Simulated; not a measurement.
# CrN (F-43m): settings compared, part 3 of 3

Earlier steps stand in the parts before.

## 6. Relaxation of cell and atoms, BLYP, collinear spin, ferromagnetic start

Contents of input.yaml:

```yaml
crystal:
  lattice:
    - [0.0, 2.19985822, 2.19985822]
    - [2.19985822, 0.0, 2.19985822]
    - [2.19985822, 2.19985822, 0.0]
  atoms:
    - { symbol: Cr, position: [0.75, 0.75, 0.75], spin: 3.0 }
    - { symbol: "N", position: [0.0, 0.0, 0.0] }
hamiltonian:
  xc: blyp
  pseudopotentials: { kind: paw }
magnetization:
  spin_polarized: true
kpoints:
  mp_grid: { grid: [10, 10, 10] }
scf:
  occupations: { method: fermi_dirac, width: 0.05 }
output:
  forces: true
  stress: true
  eigenvalues: true
relax:
  f_tol: 0.01
  max_steps: 40
  cell: { stress_tol: 0.05 }
```

Potentials or basis: built-in PAW.

Run with:

```
> dft run input.yaml --threads 2 --pin off --max-ram 5632MiB --backend cpu --events-out ev --progress --plain --runs-dir out
```

What it wrote:

```text
Warning: RAYON_NUM_THREADS=2 ignored (pool sized by the plan → 2); use --threads N
Engine: dft, x86_64-unknown-linux-gnu
Pseudopotentials: kind: paw
Pseudopotential: Cr, paw, valence charge 14, recommended cutoff 420 eV (normal), Cr.paw
Pseudopotential: N, paw, valence charge 5, recommended cutoff 420 eV (normal), N.paw
Functional definition: BLYP
  parameter beta = 0.0042
  parameter a = 0.04918
  parameter b = 0.132
  parameter c = 0.2533
  parameter d = 0.349
  exchange = b88_x(beta = beta)
  correlation = lyp_c(a = a, b = b, c = c, d = d)
Crystal: 2 atoms, lattice volume = 21.292 Å³
Basis set: ecut = 420 eV, 411 PW (Γ), exchange–correlation on 48×48×48 points (8 copies of the dense FFT grid, shifted against one another)
Bands: 15, of which v1, the nominal top of the filled ones, is band 10 counted from 1 (9 counted from 0)
Symmetry: 24 space group operations
Space group: F-43m (ITA 216), of the structure as read, at distance tolerance 2.8e-5 Å
Magnetic group: BNS 216.74 (UNI 1576), of the structure as read, at distance tolerance 2.8e-5 Å
k-points: 47 of 1000 (time reversal used)
Non-local potential: Cr, projectors of the file, l = 0: 3, l = 1: 2, l = 2: 3, l = 3: 1
Non-local potential: N, projectors of the file, l = 0: 2, l = 1: 2, l = 2: 1
PAW form: soft (Blöchl's): semilocal exchange-correlation on the pseudo side does not see the compensation charge
PAW frozen core: Cr, regenerated for the run's functional, and the local potential with it (the file was generated under x = pbe(κ = 0.804, μ = 0.2195149727645171), c = pbe(β = 0.06672455060314922))
PAW frozen core: N, regenerated for the run's functional, and the local potential with it (the file was generated under x = pbe(κ = 0.804, μ = 0.2195149727645171), c = pbe(β = 0.06672455060314922))
PAW one-centre angular grid: Cr, 590 points (default); XC on 64 Gauss nodes
PAW one-centre angular grid: N, 110 points (default); XC on 64 Gauss nodes
Initial density: superposition of atomic densities (chi_scale 0.1, normalization cell, long waves kept (reshape's long-wave potential 0.00 eV rms))
Starting moments: Σ|m| = 3 μB on 1 of 2 sites
Initial wavefunctions: pseudopotential atomic-orbital guess
Functional: x = b88, c = lyp
SCF iter   1: F=—  HF=-3772.604191 eV  |F-HF|=—  |Δ(HF+E_count)|=         —  Δρ=9.03e-2 (↑9.03e-2 ↓7.70e-2)  dr2=5.74e0  dr2_m=1.85e-1  M=2.299 μB ∫|m|=2.429 μB  β_m=0.30  ethr=3.10e-3  ⟨swp⟩=3.7  Hψ=6151  notcnv=0
Mixer restart at iter 1: flushing history
preconditioner: auto → none  [metal: Δε(μ)=0.107 eV  Ē_g=11.717 eV  σ=0.050 eV  W_gap=0.40  n_scr=8 (ndim 8)  ℏωp=26.7 eV  f_vac=0.000  D(μ)=0.58/eV (n_scr^D=0)  sad-step TF]
SCF iter   2: F=—  HF=-3771.440681 eV  |F-HF|=—  |Δ(HF+E_count)|=    1.16e0  Δρ=4.25e-2 (↑4.25e-2 ↓3.99e-2)  dr2=1.28e0  dr2_m=8.41e-2  M=2.248 μB ∫|m|=2.416 μB  β_m=0.42  ethr=3.10e-3  ⟨swp⟩=3.0  Hψ=3392  notcnv=0  defer=76
SCF iter   3: F=—  HF=-3771.058654 eV  |F-HF|=—  |Δ(HF+E_count)|=   3.82e-1  Δρ=1.72e-2 (↑1.72e-2 ↓1.62e-2)  dr2=4.44e-2  dr2_m=2.61e-2  M=2.105 μB ∫|m|=2.330 μB  β_m=0.62  ethr=3.10e-3  ⟨swp⟩=2.1  Hψ=2458  notcnv=0  defer=76
[... 76 lines left out ...]
relax step   6: F+E_penalty+E_count = -3771.17519675 eV  Δ(F+E_penalty+E_count) = +6.391e-5 eV  max|allowed force component| = 2.359e-16 eV/Å  Δτ_max = 0.0000 Å  P = +0.005 GPa  Ω = 21.926 Å³  energy of the carried Pulay correction = -7.768e-5 eV  (6 SCF iters, dr2 threshold 9.92e-8 eV, accepted)
iter 1 solved again at ethr=1.19e-8 eV; its pass at ethr=3.10e-3 eV (dr2=2.26e-6 eV) is discarded
SCF iter   1: F=—  HF=-3771.175236 eV  |F-HF|=—  |Δ(HF+E_count)|=         —  Δρ=2.90e-6 (↑2.90e-6 ↓2.39e-6)  dr2=3.05e-9  dr2_m=3.92e-10  M=1.908 μB ∫|m|=2.100 μB  β_m=0.65  ethr=1.19e-8  ⟨swp⟩=3.0  Hψ=10163  notcnv=0
preconditioner: auto → none  [metal: Δε(μ)=0.024 eV  Ē_g=10.506 eV  σ=0.050 eV  W_gap=0.12  n_scr=0 (ndim 8)  ℏωp=26.3 eV  f_vac=0.000  D(μ)=1.20/eV (n_scr^D=14)]
SCF iter   2: F=—  HF=-3771.175236 eV  |F-HF|=—  |Δ(HF+E_count)|=  2.27e-10  Δρ=1.57e-6 (↑1.35e-6 ↓1.57e-6)  dr2=8.95e-10  dr2_m=6.93e-11  M=1.908 μB ∫|m|=2.100 μB  β_m=0.44  ethr=1.61e-11  ⟨swp⟩=2.1  Hψ=2021  notcnv=0
SCF iter   3: F=—  HF=-3771.175236 eV  |F-HF|=—  |Δ(HF+E_count)|=  6.85e-10  Δρ=7.41e-7 (↑7.41e-7 ↓7.20e-7)  dr2=7.94e-11  dr2_m=4.19e-11  M=1.908 μB ∫|m|=2.100 μB  β_m=0.64  ethr=4.71e-12  ⟨swp⟩=2.0  Hψ=1799  notcnv=0
SCF iter   4: F=—  HF=-3771.175236 eV  |F-HF|=—  |Δ(HF+E_count)|=  5.72e-10  Δρ=1.84e-7 (↑1.84e-7 ↓8.17e-8)  dr2=3.05e-12  dr2_m=2.31e-12  M=1.908 μB ∫|m|=2.100 μB  β_m=0.62  ethr=1.00e-12  ⟨swp⟩=2.5  Hψ=2111  notcnv=0
SCF iter   5: F=—  HF=-3771.175236 eV  |F-HF|=—  |Δ(HF+E_count)|=  1.46e-11  Δρ=1.07e-7 (↑1.07e-7 ↓4.27e-8)  dr2=3.83e-12  dr2_m=4.24e-13  M=1.908 μB ∫|m|=2.100 μB  β_m=0.67  ethr=1.00e-12  ⟨swp⟩=1.0  Hψ=1410  notcnv=0
SCF iter   6: F=—  HF=-3771.175236 eV  |F-HF|=—  |Δ(HF+E_count)|=  7.28e-12  Δρ=4.82e-8 (↑4.82e-8 ↓3.07e-8)  dr2=1.23e-12  dr2_m=3.97e-14  M=1.908 μB ∫|m|=2.100 μB  β_m=0.84  ethr=1.00e-12  ⟨swp⟩=1.0  Hψ=1410  notcnv=0
SCF iter   7: F=-3771.175236 eV  HF=-3771.175236 eV  |F-HF|=9.09e-13  |Δ(HF+E_count)|=  1.36e-12  Δρ=3.41e-8 (↑3.32e-8 ↓3.41e-8)  dr2=1.08e-12  dr2_m=5.07e-15  M=1.908 μB ∫|m|=2.100 μB  ethr=1.00e-12  ⟨swp⟩=3.0  Hψ=4612  notcnv=0
SCF 7 converged in 7 iterations: F = -3771.175236 eV  dr2 = 1.08e-12
relax step   7: F+E_penalty+E_count = -3771.17523629 eV  Δ(F+E_penalty+E_count) = -3.954e-5 eV  max|allowed force component| = 2.313e-16 eV/Å  Δτ_max = 0.0000 Å  P = +0.008 GPa  Ω = 21.926 Å³  stress off target by 7.57e-3 GPa  SCF on the basis re-selected at this cell (its energy is not comparable with the rows above)  (7 SCF iters)
basis re-selected at this cell: Δ(F+E_penalty+E_count) = -3.954e-5 eV, ΔP = +0.003 GPa vs the last step (what re-selecting the basis moved, of the pressure what is left beyond the Pulay correction that the steps carried, after the strain that the cell walked since its last selection, with what the two solves' SCF thresholds leave and, on support functions, any second-order correction that the steps lacked; it is no measure of the basis error at this ecutwfc). This SCF's stress stands 7.57e-3 GPa from its target on what of the cell is left free (relax.cell.stress_tol is 5.00e-2 GPa) and its largest allowed force component is 2.31e-16 eV/Å (relax.f_tol is 1.00e-2 eV/Å): within both
SCF converged after 7 iterations
Magnetization: 1.9077 μB (10.4539 up, 8.5461 down)
Absolute magnetization: 2.1000 μB (∫|ρ↑−ρ↓|, with the PAW one-centre terms)
Spin contamination: 0.0338 ħ² per cell (⟨S²⟩ above its minimum at these occupations)
Per-site moments (μB) at R_I (Å): [(1.6169561252438616, 0.793591066972401), (-0.08323252295375315, 0.793591066972401)]
Free energy (F): -3771.175236 eV
Harris-Foulkes:  -3771.175236 eV  (|F-HF|=9.09e-13)
Internal energy: -3771.165281 eV  (E = F + TS)
E sigma→0 (E₀):  -3771.170259 eV
Entropy (-TS):   -0.009955 eV (-4.978 meV/atom)
Fermi energy:    13.628181 eV
--- Per-component energies (eV) ---
  E_band       = -208.823247
  E_kinetic    = 471.893895
  E_local      = -1731.178095  (includes V_loc(G=0)·N_el)
  E_nonlocal   = 126.642406
  E_hartree    = 715.838975
  E_xc         = -196.160694
  E_vxc        = -249.155697  (∫ρ·V_xc dr)
  E_paw        = -1334.302747  (= ΣΔE_a)
  E_vpaw       = -258.704208  (= ΣTr[D̂ρ^β])
  E_aug_tail   = 0.000472  (compensation charges beyond the density's cutoff)
  E_ewald      = -1823.916626
  E_core_change = 0.017134  (= ΣΔE_core)
  E_smearing   = -0.009955  (= −TS)
  E_closure    = 0.000000  (closes the sum)
  Σ components = -3771.175236   (vs F -3771.175236, Δ=0.00e0)
--- Forces (eV/Å), atoms counted from 1 ---
  atom   1  Cr     0.00000000    -0.00000000    -0.00000000
  atom   2  N     -0.00000000     0.00000000     0.00000000
  max |Σ_I F_I| component: 4.63e-17 eV/Å
--- Stress (GPa, compression-positive) ---
        0.007568       0.000000       0.000000
        0.000000       0.007568       0.000000
        0.000000       0.000000       0.007568
  P = ⅓ Tr σ = 0.0076 GPa (0.076 kbar)
--- Band table (eV; the first three rows and the last of 94) ---
  k-point 0 ↑: bands = ["-59.2934", "-30.6697", "-30.6697", "-30.6697", "-2.6008", "8.1844", "8.1844", "8.1844", "12.1761", "12.1761", "16.3692", "17.5388", "17.5388", "17.5388", "28.6727"]
  k-point 1 ↑: bands = ["-59.2920", "-30.6828", "-30.6716", "-30.6716", "-2.4891", "8.0286", "8.2427", "8.2427", "12.1513", "12.1513", "16.5978", "17.4202", "17.4469", "17.4469", "27.6195"]
  k-point 2 ↑: bands = ["-59.2883", "-30.7172", "-30.6766", "-30.6766", "-2.1914", "7.7129", "8.3833", "8.3833", "12.1361", "12.1361", "16.0400", "17.1664", "17.1664", "18.2254", "25.7581"]
  k-point 46 ↓: bands = ["-57.2297", "-28.8107", "-28.7683", "-28.7418", "-1.0773", "7.8407", "9.1814", "9.9222", "12.4030", "14.0747", "15.3807", "15.6226", "16.8359", "22.9988", "25.6494"]
--- Relaxed structure (5 steps of the walk, 5 accepted, 2 SCFs on fresh bases) ---
  F+E_penalty+E_count = -3771.17523629 eV   max|allowed force component| = 2.313e-16 eV/Å   (the final SCF, on the basis selected at the relaxed cell)
  cell:  # Å, volume = 21.9259 Å³
    - [2.834263726429821e-34, 2.2214788661478706, 2.2214788661478706]
    - [2.2214788661478706, -7.485328664951421e-35, 2.2214788661478706]
    - [2.2214788661478706, 2.2214788661478706, 1.071604366098398e-33]
  atoms:
    - { symbol: Cr, position: [0.7500000000000001, 0.7500000000000001, 0.7500000000000001] }
    - { symbol: N, position: [3.401601174440493e-34, -3.273927135721547e-34, -4.751298155183639e-34] }
```

Wall time 40 s (2 threads of Intel Xeon at 2.50GHz (Skylake/Cascade Lake), shared host); peak memory 0.37 GiB.

What came out:

```
Free energy                            : -3771.1752 eV
Relaxed volume                         : 10.96 Å³/atom
Relaxed cell                           : a = 3.142 Å, b = 3.142 Å, c = 3.142 Å, α = 60.00°, β = 60.00°, γ = 60.00°
Space group after relaxing (to 0.05 Å) : F-43m (No. 216)
Energy gained by relaxing              : 5.9 meV/atom
Ionic steps                            : 7
Pressure after relaxing                : 0.0 GPa
Band gap on the k mesh                 : none (metal or under the smearing width)
Net moment                             : 1.91 μB per cell
Absolute moment                        : 2.10 μB per cell
Site moments                           : Cr +1.62; N -0.08 μB
```

The path:
```
step  energy change (eV)  largest force (eV/Å)  volume (Å³)
   1              0.0000                0.0000        21.29
   2             -0.0079                0.0000        21.63
   3             -0.0092                0.0000        21.89
   4             -0.0092                0.0000        21.90
   5             -0.0118                0.0000        21.90
   6             -0.0118                0.0000        21.93
   7             -0.0118                0.0000        21.93
```

Final structure:
```
Cr N
1.0
     0.00000    2.22148    2.22148
     2.22148    0.00000    2.22148
     2.22148    2.22148    0.00000
Cr N
1 1
Cartesian
  3.3322 3.3322 3.3322
  0.0000 0.0000 0.0000
```

Levels at points of the mesh, in eV from the Fermi level:
Spin up:
| k point | band 6 | band 7 | band 8 | band 9 | band 10 | band 11 | band 12 | band 13 | band 14 | band 15 |
| --- | --- | --- | --- | --- | --- | --- | --- | --- | --- | --- |
| (0.00, 0.00, 0.00) | -5.44 | -5.44 | -5.44 | -1.45 | -1.45 | 2.74 | 3.91 | 3.91 | 3.91 | 15.04 |
| (0.00, 0.00, -0.50) | -6.16 | -5.00 | -5.00 | -1.03 | -1.03 | -0.20 | 2.40 | 2.40 | 7.66 | 9.37 |
| (0.00, -0.50, -0.50) | -6.88 | -3.86 | -3.86 | -1.91 | -0.86 | 0.13 | 0.65 | 0.65 | 7.64 | 11.61 |
Spin down:
| k point | band 6 | band 7 | band 8 | band 9 | band 10 | band 11 | band 12 | band 13 |
| --- | --- | --- | --- | --- | --- | --- | --- | --- |
| (0.00, 0.00, 0.00) | -5.05 | -5.05 | -5.05 | 0.91 | 0.91 | 2.88 | 4.69 | 4.69 |
| (0.00, 0.00, -0.50) | -6.06 | -4.54 | -4.54 | 0.90 | 1.17 | 1.17 | 3.28 | 3.28 |
| (0.00, -0.50, -0.50) | -6.46 | -3.70 | -3.70 | -1.07 | 1.65 | 1.78 | 1.78 | 1.95 |

Caveat: the plane-wave basis is chosen anew once the cell has moved, so the energies of steps on either side of that aren't comparable; the pressure holds a Pulay correction of +0.6 GPa for the finite cutoff; a cell with one magnetic atom can't hold antiferromagnetic order, which such compounds often take; the PAW data sets come from PBE, with cores solved anew for the run's functional, which leaves a small shift of forces and pressure.

## 7. Overview

| task | level | cell | smearing | gap on the mesh (eV) | pressure (GPa) | moment (μB) | relaxed volume (Å³/atom) |
| --- | --- | --- | --- | --- | --- | --- | --- |
| relaxation of cell and atoms | revPBE+D3(BJ) | relaxed | fermi-dirac 0.05 eV | none | 0.0 | 1.86 | 10.34 |
| relaxation of cell and atoms | BLYP+D4 | relaxed | fermi-dirac 0.05 eV | none | 0.0 | 1.72 | 10.21 |
| single point | PBE | as given | gaussian 0.029 eV | none | -1.8 | 1.87 | - |
| single point | PBE | as given | gaussian 0.03 eV | none | -1.8 | 1.87 | - |
| relaxation of cell and atoms | BLYP | relaxed | fermi-dirac 0.05 eV | none | 0.0 | 1.91 | 10.96 |

Alike in all rows: potentials or basis built-in PAW; spin collinear, ferromagnetic start; k mesh 10 × 10 × 10; cutoff (eV) 420.

Caveats: a cell with one magnetic atom can't hold antiferromagnetic order, which such compounds often take; the plane-wave basis is chosen anew once the cell has moved, so the energies of steps on either side of that aren't comparable (some runs); the PAW data sets come from PBE, with cores solved anew for the run's functional, which leaves a small shift of forces and pressure (some runs); pairwise dispersion overbinds metals, which lowers pressure and volume (some runs).

Absolute energies hang on the potentials; compare differences alone.
